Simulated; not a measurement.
**CdO (rocksalt type): a single-point run**

Wanted: a converged single-point run for CdO (rocksalt type), and a check of what comes out. The structure is shown as the input types it.

Computed with an electronic-structure code (DFT, PBE, PAW with the program's default frozen-core files, scalar-relativistic, unless a step's input says otherwise).

**Experimental background.**

**Q: What are the lattice constant and the bond length?**
A: An X-ray value quoted from earlier work gives $a = 4.695$ Å for the bulk [8]. Films grown by molecular-beam epitaxy (MBE) give $4.6845$ Å on m-plane sapphire, from the 220 reflection, and $4.6915$ Å on c-plane sapphire, from the 111 reflection [3]. Residual strain may explain why these are smaller. In powder at room temperature, Cd K-edge EXAFS finds Cd–O at $2.347 \pm 0.007$ Å and Cd–Cd at $3.329 \pm 0.006$ Å [1]. The first distance matches half the bulk cubic edge.

**Q: How large is the band gap?**
A: Photoemission on an epitaxial (100) film places the valence-band maximum, which lies away from $\Gamma$, $0.90 \pm 0.05$ eV below the minimum of the surface electron gas; the source takes this as the indirect gap [2]. The upper level is thus a surface subband, not the bulk band edge. Tauc plots of room-temperature transmission through MBE films on sapphire were read as indirect gaps of $2$ eV (c-plane) and $2.07$ eV (m-plane) [3]. These are unusually high against the accepted value of roughly $1$ eV, perhaps because weak indirect absorption is hard to isolate in a thin film. The photoemission value is the better guide, since it does not rest on extrapolating that absorption. The direct optical gap from the same transmission study is $2.42$ eV [3]; filling of the conduction band may have widened it.

**Q: What is known of the conduction-band mass?**
A: Angle-resolved photoemission on an MBE film on MgO(001) gives a band-edge mass of about $0.14\,m_0$ for the first subband of the surface accumulation layer [7]. The non-parabolic $k\cdot p$ fit uses a direct gap derived with a model potential, and the source notes that optical measurements give a slightly smaller mass for bulk electrons [7].

**Q: Where do the core levels lie?**
A: For the same type of film, the bulk components lie at $404.26 \pm 0.01$ eV (Cd $3d_{5/2}$) and $528.95 \pm 0.01$ eV (O $1s$) against the Fermi level [7]. The CdO components of an unetched sol-gel film lie at $404.3$ and $528.9$ eV, with C $1s$ set at $284.6$ eV [5]. A sputtered film gives about $404.56$ eV for Cd $3d_{5/2}$ [6]. Energy referencing may account for part of this spread. The Cd $3d$ splitting, free of that choice, is $6.75$ eV [5] or $6.80$ eV [6].

**Q: How does pressure shift the gap of a CdO/MgO superlattice?**
A: For a short-period superlattice on r-plane sapphire, a linear fit to room-temperature absorption gives a direct gap of $2.761 \pm 0.002$ eV at zero pressure, rising by $26 \pm 2$ meV/GPa [4]. These values describe the superlattice and should not be used for bulk CdO.

Sources

[1] "Local structural studies of the cubic Cd1–xCaxO system through Cd K-edge extended X-ray absorption spectroscopic studies" (2012, doi:10.1107/S0909049512018419)
[2] "On the Origin of the Two-Dimensional Electron Gas at the CdO (100) Surface" (2018, arXiv:1809.08057)
[3] "MBE grown preferentially oriented CdMgO alloy on m- and c-plane sapphire substrates" (2023, arXiv:2302.07030)
[4] "Pressure-dependent bandgap study of MBE grown {CdO/MgO} short period SLs using diamond anvil cell" (2024, arXiv:2402.08354)
[5] "High temperature mediated rocksalt to wurtzite phase transformation in cadmium oxide nano-sheets and their theoretical evidence" (2019, arXiv:1904.10735)
[6] "Fabrication of Nanosized Island-Like CdO Crystallites-Decorated TiO2 Rod Nanocomposites via a Combinational Methodology and Their Low-Concentration NO2 Gas-Sensing Behavior" (2017, doi:10.3390/ma10070778)
[7] "Three-dimensional band structure and surface electron accumulation of rs-CdxZn1−xO studied by angle-resolved photoemission spectroscopy" (2019, doi:10.1038/s41598-019-44423-9)
[8] "The Band-Gap Studies of Short-Period CdO/MgO Superlattices" (2021, doi:10.1186/s11671-021-03517-y)

This is context; the session makes no direct comparison.

## (1) The system as given

Symmetry: Fm-3m, No. 225, cubic system. The conventional cell has a = 4.728 Å, b = 4.728 Å, c = 4.728 Å, α = 90.00°, β = 90.00°, γ = 90.00°. Cd (site symmetry m-3m) has 6 O at 2.36 Å as nearest neighbours. O (site symmetry m-3m) is surrounded by 6 Cd at 2.36 Å.

As a file:

```cif
data_structure
_symmetry_space_group_name_H-M 'Fm-3m'
_symmetry_Int_Tables_number 225
_cell_length_a 4.7279
_cell_length_b 4.7279
_cell_length_c 4.7279
_cell_angle_alpha 90.000
_cell_angle_beta 90.000
_cell_angle_gamma 90.000
_cell_volume 105.68
loop_
_atom_site_label
_atom_site_type_symbol
_atom_site_symmetry_multiplicity
_atom_site_Wyckoff_symbol
_atom_site_fract_x
_atom_site_fract_y
_atom_site_fract_z
_atom_site_occupancy
Cd1 Cd 4 a 0.00000 0.00000 0.00000 1
O1 O 4 b 0.50000 0.00000 0.00000 1
```

## (2) The calculation

File input.yaml:

```yaml
crystal:
  lattice:
    - [0.0, 2.3639287859, 2.3639287859]
    - [2.3639287859, 0.0, 2.3639287859]
    - [2.3639287859, 2.3639287859, 0.0]
  atoms:
    - { symbol: Cd, position: [0.0, 0.0, 0.0] }
    - { symbol: O, position: [0.5, 0.5, 0.5] }
kpoints:
  mp_grid: { grid: [1, 1, 1] }
scf:
  occupations: { method: fermi_dirac, width: 0.08 }
  max_iter: 100
hamiltonian:
  xc: pbe
  pseudopotentials: { kind: paw }
output:
  forces: true
  stress: true
  eigenvalues: true
  efg: { contact_densities: true }
```

Started as:

```bash
> dft run input.yaml --threads 1 --pin off --max-ram 2048MiB --backend cpu --events-out ev --progress --plain --runs-dir out
```

Q: Will this input give a usable result? If not, why, and what should change?

The program finished normally, with warnings (gradients without spin orbit). Convergence says nothing about whether the input makes sense.

The suspect setting: kpoints.mp_grid.grid is [1, 1, 1]. One k-point can't sample the Brillouin zone of so small a cell.

To check: set kpoints.mp_grid.grid to [16, 16, 16].

Cost: the run behind this (2 atoms in its input) took 2.8 s of wall time on one thread of Intel Xeon Platinum 8259CL (Skylake/Cascade Lake). The host was shared, and the program was a development build.
